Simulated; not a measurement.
**CuBiS2 under strains and displacements**

Computed with an electronic-structure code, DFT PBE+D3(BJ), scalar-relativistic, plane waves, PAW.

Plane waves to 420 eV, a k mesh through Γ of 6×10×4 on the computed 16-atom cell and Gaussian smearing (0.05 eV); no spin polarisation.

Reference cell:

```
CELL_PARAMETERS angstrom
6.14130 0.00000 0.00000
0.00000 3.91910 0.00000
0.00000 0.00000 14.52400
ATOMIC_POSITIONS crystal
Cu 0.74600 0.75000 0.17210
Cu 0.75400 0.25000 0.67210
Cu 0.24600 0.75000 0.32790
Cu 0.25400 0.25000 0.82790
Bi 0.23180 0.25000 0.06380
Bi 0.26820 0.75000 0.56380
Bi 0.73180 0.25000 0.43620
Bi 0.76820 0.75000 0.93620
S 0.64700 0.25000 0.10200
S 0.85300 0.75000 0.60200
S 0.14700 0.25000 0.39800
S 0.35300 0.75000 0.89800
S 0.12900 0.75000 0.18200
S 0.37100 0.25000 0.68200
S 0.62900 0.75000 0.31800
S 0.87100 0.25000 0.81800
```

Each variant moves atoms of this cell by the vectors given, if any (Å), and then applies a symmetric strain (tensor components, Cartesian axes). The reference cell isn't relaxed at this level. Energies are per atom at zero smearing, counted from the lowest variant. Pressure is positive in compression.

1. strain (xx yy zz yz xz xy, %) -3.72 2.33 -3.62 0.00 0.00 0.00; moves: Cu1 (-0.041, 0.000, 0.029); Cu2 (0.041, 0.000, 0.029); Cu3 (-0.041, 0.000, -0.029); Cu4 (0.041, 0.000, -0.029); Bi5 (-0.020, 0.000, 0.027); Bi6 (0.020, 0.000, 0.027); Bi7 (-0.020, 0.000, -0.027); Bi8 (0.020, 0.000, -0.027); S9 (0.046, 0.000, -0.057); S10 (-0.046, 0.000, -0.057); S11 (0.046, 0.000, 0.057); S12 (-0.046, 0.000, 0.057); S13 (-0.019, 0.000, 0.071); S14 (0.019, 0.000, 0.071); S15 (-0.019, 0.000, -0.071); S16 (0.019, 0.000, -0.071)
2. no strain; moves: Cu4 (-0.015, 0.043, -0.078)
3. strain (xx yy zz yz xz xy, %) 1.22 -5.14 0.51 0.00 0.00 0.00; moves: Cu1 (-0.105, 0.000, 0.094); Cu2 (0.105, 0.000, 0.094); Cu3 (-0.105, 0.000, -0.094); Cu4 (0.105, 0.000, -0.094); Bi5 (-0.005, 0.000, -0.044); Bi6 (0.005, 0.000, -0.044); Bi7 (-0.005, 0.000, 0.044); Bi8 (0.005, 0.000, 0.044); S9 (0.036, 0.000, 0.021); S10 (-0.036, 0.000, 0.021); S11 (0.036, 0.000, -0.021); S12 (-0.036, 0.000, -0.021); S13 (-0.082, 0.000, 0.099); S14 (0.082, 0.000, 0.099); S15 (-0.082, 0.000, -0.099); S16 (0.082, 0.000, -0.099)
4. strain (xx yy zz yz xz xy, %) 7.91 -3.71 1.53 0.00 0.00 0.00; moves: Cu1 (0.059, 0.000, -0.045); Cu2 (-0.059, 0.000, -0.045); Cu3 (0.059, 0.000, 0.045); Cu4 (-0.059, 0.000, 0.045); Bi5 (0.323, 0.000, 0.094); Bi6 (-0.323, 0.000, 0.094); Bi7 (0.323, 0.000, -0.094); Bi8 (-0.323, 0.000, -0.094); S9 (-0.019, 0.000, 0.058); S10 (0.019, 0.000, 0.058); S11 (-0.019, 0.000, -0.058); S12 (0.019, 0.000, -0.058); S13 (-0.222, 0.000, 0.280); S14 (0.222, 0.000, 0.280); S15 (-0.222, 0.000, -0.280); S16 (0.222, 0.000, -0.280)

(1) Order the variants by energy, lowest first.

(2) Order them by pressure, highest first.

Spin–orbit coupling is left out, which can shift energies with elements as heavy as these.

Results:

(1) 2 (0.0 meV/atom), 1 (43.7 meV/atom), 3 (74.6 meV/atom), 4 (190.3 meV/atom).

(2) 1 (3.09 GPa), 3 (1.87 GPa), 4 (-0.23 GPa), 2 (-1.23 GPa).

Cost: 4 runs of about 40 core-minutes in all, on Arm Neoverse N1 (shared hosts).